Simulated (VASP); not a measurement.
# SrHfO3 (Pm-3m) in VASP: Born charges and dielectric tensor with LDA

Aim: the Born charges and dielectric tensor of SrHfO3 with LDA.

All numbers are computed with VASP 6.6.1; they aren't measurements. Logs are shortened: lines on timing, memory, paths and dates and some standing lists are left out, and cuts for length are marked.

## (1) The structure

The structure is cubic, space group Pm-3m (No. 221). The conventional cell has a = 4.060 Å, b = 4.060 Å, c = 4.060 Å, α = 90.00°, β = 90.00°, γ = 90.00°. Sr (site symmetry m-3m) has 12 O at 2.87 Å as nearest neighbours. Around Hf (site symmetry m-3m) lie 6 O at 2.03 Å. O (site symmetry 4/mmm) is surrounded by 2 Hf at 2.03 Å.

The cell comes from a database or a generator and needn't be the stable form of this composition.

## (2) Born charges and dielectric tensor, LDA

The input, INCAR:

```
  PREC = Accurate
  ENCUT = 600
  EDIFF = 1E-8
  ISMEAR = 0
  SIGMA = 0.02
  LREAL = False
  LASPH = True
  NELM = 100
  ALGO = Normal
  ISIF = 2
  LWAVE = False
  LCHARG = False
  LEPSILON = True
  IBRION = 8
  NSW = 1
```

The input, KPOINTS:

```
Automatic mesh
0
Gamma
  8 8 8
```

The input, POSCAR:

```
SrHfO3
1.0
    4.0599200000      0.0000000000      0.0000000000
    0.0000000000      4.0599200000      0.0000000000
    0.0000000000      0.0000000000      4.0599200000
Sr Hf O
1 1 3
Direct
    0.5000000000      0.5000000000      0.5000000000
    0.0000000000      0.0000000000      0.0000000000
    0.0000000000      0.5000000000      0.0000000000
    0.0000000000      0.0000000000      0.5000000000
    0.5000000000      0.0000000000      0.0000000000
```

Potentials or basis: VASP PAW LDA potentials, release 64 (Sr_sv, Hf_pv, O).

On the command line:

```console
cat potpaw_LDA.64/Sr_sv/POTCAR potpaw_LDA.64/Hf_pv/POTCAR potpaw_LDA.64/O/POTCAR > POTCAR
mpirun -np 1 vasp_std > vasp.out
```

OUTCAR:

```text
PREC = Accurate
   ENCUT = 600
   EDIFF = 1E-8
   ISMEAR = 0
   LREAL = False
   LASPH = True
   NELM = 100
   ISIF = 2
   LEPSILON = True
   IBRION = 8
   NSW = 1

 ion  position               nearest neighbor table
   1  0.500  0.500  0.500-   3 2.87   4 2.87   5 2.87   3 2.87   5 2.87   4 2.87   5 2.87   5 2.87
                             3 2.87   4 2.87   3 2.87   4 2.87   2 3.52   2 3.52   2 3.52   2 3.52
   2  0.000  0.000  0.000-   3 2.03   4 2.03   5 2.03   4 2.03   3 2.03   5 2.03   1 3.52   1 3.52
                             1 3.52   1 3.52   1 3.52   1 3.52   1 3.52   1 3.52
   3  0.000  0.500  0.000-   2 2.03   2 2.03   1 2.87   1 2.87   1 2.87   1 2.87
   4  0.000  0.000  0.500-   2 2.03   2 2.03   1 2.87   1 2.87   1 2.87   1 2.87
   5  0.500  0.000  0.000-   2 2.03   2 2.03   1 2.87   1 2.87   1 2.87   1 2.87

  LATTYP: Found a simple cubic cell.
 ALAT       =     4.0599200000

  Lattice vectors:

 A1 = (   4.0599200000,   0.0000000000,   0.0000000000)
 A2 = (   0.0000000000,   4.0599200000,   0.0000000000)
 A3 = (   0.0000000000,   0.0000000000,   4.0599200000)

Analysis of symmetry for initial positions (statically):
=====================================================================
 Subroutine PRICEL returns:
 Original cell was already a primitive cell.

 Routine SETGRP: Setting up the symmetry group for a
 simple cubic supercell.

 Subroutine GETGRP returns: Found 48 space group operations
 (whereof 48 operations were pure point group operations)
 out of a pool of 48 trial point group operations.

The static configuration has the point symmetry O_h .

Analysis of symmetry for dynamics (positions and initial velocities):
=====================================================================
 Subroutine PRICEL returns:
 Original cell was already a primitive cell.

 Routine SETGRP: Setting up the symmetry group for a
 simple cubic supercell.

 Subroutine GETGRP returns: Found 48 space group operations
 (whereof 48 operations were pure point group operations)
 out of a pool of 48 trial point group operations.

The dynamic configuration has the point symmetry O_h .

 Subroutine INISYM returns: Found 48 space group operations
 (whereof 48 operations are pure point group operations),
 and found     1 'primitive' translations

----------------------------------------------------------------------------------------

                                     Primitive cell

  volume of cell :      66.9195

  direct lattice vectors                    reciprocal lattice vectors
     4.059920000  0.000000000  0.000000000     0.246310272  0.000000000  0.000000000
     0.000000000  4.059920000  0.000000000     0.000000000  0.246310272  0.000000000
     0.000000000  0.000000000  4.059920000     0.000000000  0.000000000  0.246310272

  length of vectors
     4.059920000  4.059920000  4.059920000     0.246310272  0.246310272  0.246310272

  position of ions in fractional coordinates (direct lattice)
     0.500000000  0.500000000  0.500000000
     0.000000000  0.000000000  0.000000000
     0.000000000  0.500000000  0.000000000
     0.000000000  0.000000000  0.500000000
     0.500000000  0.000000000  0.000000000

  ion indices of the primitive-cell ions
   primitive index   ion index
                 1           1
                 2           2
                 3           3
                 4           4
                 5           5

----------------------------------------------------------------------------------------

 KPOINTS: Automatic mesh

Automatic generation of k-mesh.
 Grid dimensions read from file:
 generate k-points for:    8    8    8

 Generating k-lattice:

[... 798 lines left out ...]
     0.00000 -0.00000 -0.00980           (  0.00000  0.00000 -0.00001)

 PIEZOELECTRIC TENSOR FIELD DIRECTION 3  (C/m^2)
 -----------------------------------------------------------------------------
     0.00110  0.00000 -0.00000
     0.00000  0.00110  0.00000
     0.00000 -0.00000 -0.00235

[... ionic steps 4 to 9 ...]

--------------------------------------- Ionic step       10  -------------------------------------------

------------------------ aborting loop because EDIFF is reached ----------------------------------------

--------------------------------------- Ionic step       11  -------------------------------------------

 Free energy of the ion-electron system (eV)
  ---------------------------------------------------
  ---------------------------------------------------
  free energy    TOTEN  =        -0.37200296 eV

  energy without entropy =       -0.37200296

------------------------ aborting loop because EDIFF is reached ----------------------------------------

 INTERNAL STRAIN TENSOR  FOR ION    3  DIRECTION 2   (eV/Angst):
 -----------------------------------------------------------------------------
    -0.01007  0.00000  0.00000
     0.00000  0.04088  0.00000
     0.00000  0.00000 -0.01007

 MACROSCOPIC STATIC DIELECTRIC TENSOR (including local field effects in DFT)
 ------------------------------------------------------
           4.444342    -0.000000     0.000000
          -0.000000     4.444342     0.000000
          -0.000000    -0.000000     4.444342
 ------------------------------------------------------

 PIEZOELECTRIC TENSOR (including local field effects)  for field in x, y, z        (e  Angst)
          XX          YY          ZZ          XY          YZ          ZX
  --------------------------------------------------------------------------------
  x     0.00000     0.00000     0.00000     0.00000     0.00000     0.00000
  y     0.00000     0.00000     0.00000     0.00000     0.00000     0.00000
  z     0.00000     0.00000     0.00000     0.00000     0.00000     0.00000

 PIEZOELECTRIC TENSOR (including local field effects)  for field in x, y, z        (C/m^2)
          XX          YY          ZZ          XY          YZ          ZX
  --------------------------------------------------------------------------------
  x     0.00000     0.00000     0.00000     0.00000     0.00000     0.00000
  y     0.00000     0.00000     0.00000     0.00000     0.00000     0.00000
  z     0.00000     0.00000     0.00000     0.00000     0.00000     0.00000

 BORN EFFECTIVE CHARGES (including local field effects) (in |e|, cummulative output)
 ---------------------------------------------------------------------------------
 ion    1
    1     2.57803     0.00000    -0.00000
    2    -0.00000     2.57803    -0.00000
    3     0.00000     0.00000     2.57803
 ion    2
    1     5.75839    -0.00000     0.00000
    2     0.00000     5.75839     0.00000
    3     0.00000     0.00000     5.75839
 ion    3
    1    -1.87847    -0.00000     0.00000
    2     0.00000    -4.57948     0.00000
    3    -0.00000     0.00000    -1.87847
 ion    4
    1    -1.87847     0.00000    -0.00000
    2    -0.00000    -1.87847     0.00000
    3    -0.00000     0.00000    -4.57948
 ion    5
    1    -4.57948    -0.00000     0.00000
    2    -0.00000    -1.87847     0.00000
    3    -0.00000     0.00000    -1.87847

 INTERNAL STRAIN TENSOR FOR ION    5 for displacements in x,y,z  (eV/Angst):
          X           Y           Z          XY          YZ          ZX
  --------------------------------------------------------------------------------
  x     0.00000     0.00000     0.00000     0.00000     0.00000     0.00000
  y     0.00000     0.00000     0.00000     0.00000     0.00000     0.00000
  z     0.00000     0.00000     0.00000     0.00000     0.00000     0.00000

 SECOND DERIVATIVES (NOT SYMMETRIZED)
 ------------------------------------
               1X          1Y          1Z          2X          2Y          2Z          3X          3Y          3Z          4X          4Y          4Z          5X          5Y          5Z
  1X    -1.753713    0.000000    0.000000    3.277058   -0.000000    0.000000   -1.324477    0.000000    0.000000   -1.324477    0.000000   -0.000000    1.125609   -0.000000    0.000000
  1Y     0.000000   -1.753713   -0.000000   -0.000000    3.277058   -0.000000   -0.000000    1.125609   -0.000000    0.000000   -1.324477    0.000000    0.000000   -1.324477    0.000000
  1Z    -0.000000    0.000000   -1.753713   -0.000000   -0.000000    3.277058   -0.000000    0.000000   -1.324477   -0.000000   -0.000000    1.125609    0.000000   -0.000000   -1.324477
  2X     3.278674   -0.000000    0.000000  -14.210069    0.000000   -0.000000   -0.226925    0.000000   -0.000000   -0.226925    0.000000    0.000000   11.385246    0.000000    0.000000
  2Y    -0.000000    3.278674   -0.000000    0.000000  -14.210069   -0.000000    0.000000   11.385246   -0.000000    0.000000   -0.226925    0.000000    0.000000   -0.226925   -0.000000
  2Z    -0.000000   -0.000000    3.278674   -0.000000   -0.000000  -14.210069   -0.000000    0.000000   -0.226925   -0.000000   -0.000000   11.385246    0.000000   -0.000000   -0.226925
  3X    -1.317287    0.000000    0.000000   -0.224177    0.000000    0.000000   -1.663854    0.000000    0.000000   -0.838650    0.000000    0.000000    4.043968    0.000000    0.000000
  3Y    -0.000000    1.133466    0.000000    0.000000   11.382914    0.000000    0.000000  -20.612159   -0.000000   -0.000000    4.047890    0.000000    0.000000    4.047890    0.000000
  3Z     0.000000    0.000000   -1.317287    0.000000    0.000000   -0.224177    0.000000    0.000000   -1.663854    0.000000    0.000000    4.043968    0.000000    0.000000   -0.838650
  4X    -1.317287    0.000000    0.000000   -0.224177    0.000000    0.000000   -0.838650    0.000000    0.000000   -1.663854    0.000000    0.000000    4.043968    0.000000    0.000000
  4Y     0.000000   -1.317287    0.000000    0.000000   -0.224177    0.000000    0.000000    4.043968    0.000000    0.000000   -1.663854    0.000000    0.000000   -0.838650    0.000000
  4Z     0.000000    0.000000    1.133466    0.000000    0.000000   11.382914   -0.000000   -0.000000    4.047890    0.000000   -0.000000  -20.612159   -0.000000    0.000000    4.047890
  5X     1.133466   -0.000000    0.000000   11.382914    0.000000    0.000000    4.047890    0.000000    0.000000    4.047890   -0.000000   -0.000000  -20.612159    0.000000   -0.000000
  5Y     0.000000   -1.317287    0.000000    0.000000   -0.224177    0.000000    0.000000    4.043968    0.000000    0.000000   -0.838650    0.000000    0.000000   -1.663854    0.000000
  5Z     0.000000    0.000000   -1.317287    0.000000    0.000000   -0.224177    0.000000    0.000000   -0.838650    0.000000    0.000000    4.043968    0.000000    0.000000   -1.663854

 Eigenvectors and eigenvalues of the dynamical matrix
 ----------------------------------------------------

   1 f  =   18.658929 THz   117.237511 2PiTHz  622.394891 cm-1    77.167097 meV
             X         Y         Z           dx          dy          dz
      2.029960  2.029960  2.029960     0.025413   -0.009641    0.000000
      0.000000  0.000000  0.000000     0.141396   -0.053646   -0.000000
      0.000000  2.029960  0.000000     0.178399    0.337191    0.000000
      0.000000  0.000000  2.029960     0.178399   -0.067684   -0.000000
      2.029960  0.000000  0.000000    -0.888751   -0.067684   -0.000000
[... 105 lines left out ...]
  15 f/i=    1.370992 THz     8.614197 2PiTHz   45.731369 cm-1     5.669965 meV
             X         Y         Z           dx          dy          dz
      2.029960  2.029960  2.029960    -0.055581    0.738941    0.009493
      0.000000  0.000000  0.000000     0.013769   -0.183053   -0.002352
      0.000000  2.029960  0.000000     0.032833   -0.183238   -0.005608
      0.000000  0.000000  2.029960     0.032833   -0.436516   -0.002354
      2.029960  0.000000  0.000000     0.013783   -0.436516   -0.005608

--------------------------------------------------------------------------------------------------------

 MACROSCOPIC STATIC DIELECTRIC TENSOR IONIC CONTRIBUTION
 ------------------------------------------------------
           4.867328    -0.000000    -0.000000
          -0.000000     4.867328     0.000000
          -0.000000     0.000000     4.867328
 ------------------------------------------------------

 ELASTIC MODULI CONTR FROM IONIC RELAXATION (kBar)
 Direction    XX          YY          ZZ          XY          YZ          ZX
 --------------------------------------------------------------------------------
 XX           0.0000      0.0000      0.0000      0.0000      0.0000      0.0000
 YY           0.0000      0.0000      0.0000      0.0000      0.0000      0.0000
 ZZ           0.0000      0.0000      0.0000      0.0000      0.0000      0.0000
 XY           0.0000      0.0000      0.0000      0.0000      0.0000      0.0000
 YZ           0.0000      0.0000      0.0000      0.0000      0.0000      0.0000
 ZX           0.0000      0.0000      0.0000      0.0000      0.0000      0.0000
 --------------------------------------------------------------------------------

 PIEZOELECTRIC TENSOR IONIC CONTR  for field in x, y, z        (C/m^2)
          XX          YY          ZZ          XY          YZ          ZX
  --------------------------------------------------------------------------------
  x     0.00000     0.00000     0.00000     0.00000     0.00000     0.00000
  y     0.00000     0.00000     0.00000     0.00000     0.00000     0.00000
  z     0.00000     0.00000     0.00000     0.00000     0.00000     0.00000
```

It took 10 min on 1 thread of Intel Xeon 6975P-C (Granite Rapids), shared host; peak memory 0.7 GiB.

What came out:

* Band gap on the k mesh: 3.65 eV, indirect (least direct gap 3.89 eV)
* Electronic dielectric tensor (diagonal): 4.44
* Born charges (mean of the diagonal): Sr +2.58; Hf +5.76; O -2.78 e
* Highest phonon frequency at Γ, LO-TO splitting left out: 622 cm⁻¹
* Most unstable mode: 46i cm⁻¹

Phonon frequencies in cm⁻¹ (negative: imaginary):
| q point | frequencies |
| --- | --- |
| (0.000, 0.000, 0.000) | -46 -46 -46 1 1 1 118 118 118 186 186 186 622 622 622 |

Electronic dielectric tensor:
```
4.44 0.00 0.00
0.00 4.44 0.00
0.00 0.00 4.44
```

Born effective charge tensors (e):
atom 1, Sr
```
2.58 0.00 0.00
0.00 2.58 0.00
0.00 0.00 2.58
```
atom 2, Hf
```
5.76 0.00 0.00
0.00 5.76 0.00
0.00 0.00 5.76
```
atom 3, O
```
-1.88  0.00  0.00
 0.00 -4.58  0.00
 0.00  0.00 -1.88
```
atom 4, O
```
-1.88  0.00  0.00
 0.00 -1.88  0.00
 0.00  0.00 -4.58
```
atom 5, O
```
-4.58  0.00  0.00
 0.00 -1.88  0.00
 0.00  0.00 -1.88
```

Caveat: some modes are imaginary; spin-orbit coupling is left out, which moves the levels of the heavy elements.
